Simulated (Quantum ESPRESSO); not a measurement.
# ZrO2 (P2_1/c) in Quantum ESPRESSO: notebook, part 2 of 2

Quantum ESPRESSO 7.5.

## Step 3: Single point, PBE, 11.03 Å³/atom

pw.in

```
&CONTROL
  calculation = 'scf'
  prefix = 'pwscf'
  outdir = './tmp'
  pseudo_dir = './pseudo'
  tprnfor = .true.
  tstress = .true.
  disk_io = 'nowf'
/
&SYSTEM
  ibrav = 0
  nat = 12
  ntyp = 2
  ecutwfc = 70
  nbnd = 62
  occupations = 'smearing'
  smearing = 'fd'
  degauss = 0.00367493
/
&ELECTRONS
  conv_thr = 2.4d-09
  electron_maxstep = 120
  mixing_beta = 0.5
/
ATOMIC_SPECIES
Zr    91.2240 Zr_ONCV_PBE-1.2.upf
O     15.9990 O_ONCV_PBE-1.2.upf
CELL_PARAMETERS angstrom
   5.0435949979    0.0000000000    0.0000000000
   0.0000000000    5.0961008134    0.0000000000
  -0.8304556868    0.0000000000    5.1478805149
ATOMIC_POSITIONS crystal
Zr     0.2762000000    0.4603000000    0.7090000000
Zr     0.7238000000    0.9603000000    0.7910000000
Zr     0.7238000000    0.5397000000    0.2910000000
Zr     0.2762000000    0.0397000000    0.2090000000
O      0.0694000000    0.1685000000    0.8463000000
O      0.9306000000    0.6685000000    0.6537000000
O      0.9306000000    0.8315000000    0.1537000000
O      0.0694000000    0.3315000000    0.3463000000
O      0.4490000000    0.7441000000    0.9792000000
O      0.5510000000    0.2441000000    0.5208000000
O      0.5510000000    0.2559000000    0.0208000000
O      0.4490000000    0.7559000000    0.4792000000
K_POINTS automatic
3 3 3 0 0 0
```

Potentials or basis: SG15 PBE 1.2.

Launch:

```sh
OMP_NUM_THREADS=1 mpirun -n 2 pw.x -nk 2 -in pw.in > pw.out
```

Results (log left out):

| Quantity | Value |
| --- | --- |
| Free energy | -8665.3742 eV |
| Largest force | 0.462 eV/Å |
| Band gap on the k mesh | 4.01 eV, indirect (least direct gap 4.11 eV) |

Caveat: the k mesh is coarse (spacing up to 0.42 Å⁻¹), so the values aren't converged; the cutoff is too short for stress, so the log's stress isn't used; an odd mesh through Γ misses points on the zone boundary, where band edges often lie.

## Step 4: Single point, PBE, 11.26 Å³/atom

Edit pw.in of step 3 so:

```diff
@@ -28,5 +28,5 @@
 CELL_PARAMETERS angstrom
-   5.0435949979    0.0000000000    0.0000000000
-   0.0000000000    5.0961008134    0.0000000000
-  -0.8304556868    0.0000000000    5.1478805149
+   5.0791144428    0.0000000000    0.0000000000
+   0.0000000000    5.1319900297    0.0000000000
+  -0.8363041590    0.0000000000    5.1841343890
 ATOMIC_POSITIONS crystal
```

Launch:

```sh
OMP_NUM_THREADS=1 mpirun -n 2 pw.x -nk 2 -in pw.in > pw.out
```

The run converged. Its results:

```
Free energy            : -8665.7066 eV
Largest force          : 0.322 eV/Å
Band gap on the k mesh : 3.93 eV, indirect (least direct gap 4.03 eV)
```

Caveat: the cutoff is too short for stress, so the log's stress isn't used; an odd mesh through Γ misses points on the zone boundary, where band edges often lie.

## Step 5: Single point, PBE, 11.50 Å³/atom

Edit pw.in of step 4 so:

```diff
@@ -28,5 +28,5 @@
 CELL_PARAMETERS angstrom
-   5.0791144428    0.0000000000    0.0000000000
-   0.0000000000    5.1319900297    0.0000000000
-  -0.8363041590    0.0000000000    5.1841343890
+   5.1141439252    0.0000000000    0.0000000000
+   0.0000000000    5.1673841829    0.0000000000
+  -0.8420719561    0.0000000000    5.2198881698
 ATOMIC_POSITIONS crystal
```

Launch:

```sh
OMP_NUM_THREADS=1 mpirun -n 2 pw.x -nk 2 -in pw.in > pw.out
```

Hardware: 2 MPI ranks of Arm Neoverse V2, shared host.

Results (log left out):

| Item | Value |
| --- | --- |
| Free energy | -8665.9278 eV |
| Largest force | 0.206 eV/Å |
| Band gap on the k mesh | 3.85 eV, indirect (least direct gap 3.95 eV) |

Caveat: the cutoff is too short for stress, so the log's stress isn't used; an odd mesh through Γ misses points on the zone boundary, where band edges often lie.

## Step 6: Single point, PBE, 11.73 Å³/atom

Edit pw.in of step 5 so:

```diff
@@ -28,5 +28,5 @@
 CELL_PARAMETERS angstrom
-   5.1141439252    0.0000000000    0.0000000000
-   0.0000000000    5.1673841829    0.0000000000
-  -0.8420719561    0.0000000000    5.2198881698
+   5.1487000000    0.0000000000    0.0000000000
+   0.0000000000    5.2023000000    0.0000000000
+  -0.8477618041    0.0000000000    5.2551587544
 ATOMIC_POSITIONS crystal
```

Potentials or basis: SG15 PBE 1.2.

Launch:

```sh
OMP_NUM_THREADS=1 mpirun -n 2 pw.x -nk 2 -in pw.in > pw.out
```

It converged, with:

```yaml
Free_energy: -8666.0599 eV
Largest_force: 0.142 eV/Å
Band_gap_on_the_k_mesh: 3.77 eV, indirect (least direct gap 3.87 eV)
```

Caveat: the cutoff is too short for stress, so the log's stress isn't used; an odd mesh through Γ misses points on the zone boundary, where band edges often lie.

## Step 7: Single point, PBE, 11.96 Å³/atom

Edit pw.in of step 6 so:

```diff
@@ -28,5 +28,5 @@
 CELL_PARAMETERS angstrom
-   5.1487000000    0.0000000000    0.0000000000
-   0.0000000000    5.2023000000    0.0000000000
-  -0.8477618041    0.0000000000    5.2551587544
+   5.1827983447    0.0000000000    0.0000000000
+   0.0000000000    5.2367533219    0.0000000000
+  -0.8533762843    0.0000000000    5.2899621445
 ATOMIC_POSITIONS crystal
```

Launch:

```sh
OMP_NUM_THREADS=1 mpirun -n 2 pw.x -nk 2 -in pw.in > pw.out
```

It converged, with:

```yaml
Free_energy: -8666.1055 eV
Largest_force: 0.172 eV/Å
Band_gap_on_the_k_mesh: 3.70 eV, indirect (least direct gap 3.79 eV)
```

Caveat: the cutoff is too short for stress, so the log's stress isn't used; an odd mesh through Γ misses points on the zone boundary, where band edges often lie.

## Step 8: Single point, PBE, 12.20 Å³/atom

Edit pw.in of step 7 so:

```diff
@@ -28,5 +28,5 @@
 CELL_PARAMETERS angstrom
-   5.1827983447    0.0000000000    0.0000000000
-   0.0000000000    5.2367533219    0.0000000000
-  -0.8533762843    0.0000000000    5.2899621445
+   5.2164538224    0.0000000000    0.0000000000
+   0.0000000000    5.2707591665    0.0000000000
+  -0.8589178440    0.0000000000    5.3243135106
 ATOMIC_POSITIONS crystal
```

Launch:

```sh
OMP_NUM_THREADS=1 mpirun -n 2 pw.x -nk 2 -in pw.in > pw.out
```

It converged, with:

```
Free energy            : -8666.0714 eV
Largest force          : 0.253 eV/Å
Band gap on the k mesh : 3.62 eV, indirect (least direct gap 3.72 eV)
```

Caveat: the cutoff is too short for stress, so the log's stress isn't used; an odd mesh through Γ misses points on the zone boundary, where band edges often lie.

## Step 9: Single point, PBE, 12.43 Å³/atom

Edit pw.in of step 8 so:

```diff
@@ -28,5 +28,5 @@
 CELL_PARAMETERS angstrom
-   5.2164538224    0.0000000000    0.0000000000
-   0.0000000000    5.2707591665    0.0000000000
-  -0.8589178440    0.0000000000    5.3243135106
+   5.2496805388    0.0000000000    0.0000000000
+   0.0000000000    5.3043317861    0.0000000000
+  -0.8643888058    0.0000000000    5.3582272499
 ATOMIC_POSITIONS crystal
```

Potentials or basis: SG15 PBE 1.2.

Launch:

```sh
OMP_NUM_THREADS=1 mpirun -n 2 pw.x -nk 2 -in pw.in > pw.out
```

The run converged. Its results:

```
Free energy            : -8665.9680 eV
Largest force          : 0.344 eV/Å
Band gap on the k mesh : 3.55 eV, indirect (least direct gap 3.64 eV)
```

Caveat: the cutoff is too short for stress, so the log's stress isn't used; an odd mesh through Γ misses points on the zone boundary, where band edges often lie.

## Step 10: Equation of state, PBE

This step only gathers the single runs of the series.

Energy against volume, from the lowest point:
| volume (Å³/atom) | energy (meV/atom) |
| --- | --- |
| 11.026 | 60.94 |
| 11.261 | 33.25 |
| 11.495 | 14.81 |
| 11.730 | 3.80 |
| 11.965 | 0.00 |
| 12.199 | 2.84 |
| 12.434 | 11.47 |

Caveat: the k mesh is coarse (spacing up to 0.41 Å⁻¹), so the values aren't converged; the cutoff is too short for stress, so the log's stress isn't used.

## Step 11: Comparison with measurements

Step 2. Measured direct gap of ZrO2: 5.83 eV (direct; quoted in “The Role of Oxygen Vacancies in Phase Transition and the Optical Absorption Properties within Nanocrystalline ZrO2”, 2024, pmc:11173411). This calculation gives 3.73 eV (-2.10 eV). Spin-orbit coupling on Zr is left out. The value is that of PBE, without temperature or zero-point motion. Semilocal functionals fall short of measured gaps as a rule.
